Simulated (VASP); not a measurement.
# Transport in the constant relaxation-time approximation in VASP: time against mesh of the SCF

VASP 6.6.1. In each row only this setting changes. Both runs of a row used the same kind of processor and as many cores (4) on a shared host; rows can differ in both.

| Material | Functional | Atoms | Mesh of the SCF, loosest | Irreducible k points | Time (s) | Mesh of the SCF, tightest | Irreducible k points | Time (s) | Ratio |
|---|---|---|---|---|---|---|---|---|---|
| Al₂Pt (Fm-3m) | PBEsol | 3 | 4 × 4 × 4 | 8 | 15 | 15 × 15 × 15 | 120 | 23 | 1.6 |
| CoO (Fm-3m) | LDA | 2 | 6 × 6 × 6 | 16 | 18 | 20 × 20 × 20 | 256 | 40 | 2.3 |
| Cs (Im-3m) | PBE | 1 | 3 × 3 × 3 | 4 | 45 | 11 × 11 × 11 | 56 | 48 | 1.1 |
| Cr (Im-3m) | PBE | 1 | 6 × 6 × 6 | 16 | 39 | 24 × 24 × 24 | 413 | 58 | 1.5 |
| Pd (Fm-3m) | LDA | 1 | 6 × 6 × 6 | 16 | 55 | 22 × 22 × 22 | 328 | 67 | 1.2 |
| HfN (Fm-3m) | PBEsol | 2 | 5 × 5 × 5 | 10 | 76 | 19 × 19 × 19 | 220 | 88 | 1.2 |
| NiSi₂ (Fm-3m) | PBE | 3 | 5 × 5 × 5 | 10 | 85 | 16 × 16 × 16 | 145 | 106 | 1.2 |
| FeO (Fm-3m) | PBEsol | 2 | 6 × 6 × 6 | 16 | 118 | 20 × 20 × 20 | 256 | 150 | 1.3 |

The tightest run takes 1.1 to 2.3 times as long as the loosest, 1.3 times in the median. These times include fixed costs, such as the start and steps that the setting doesn't touch.
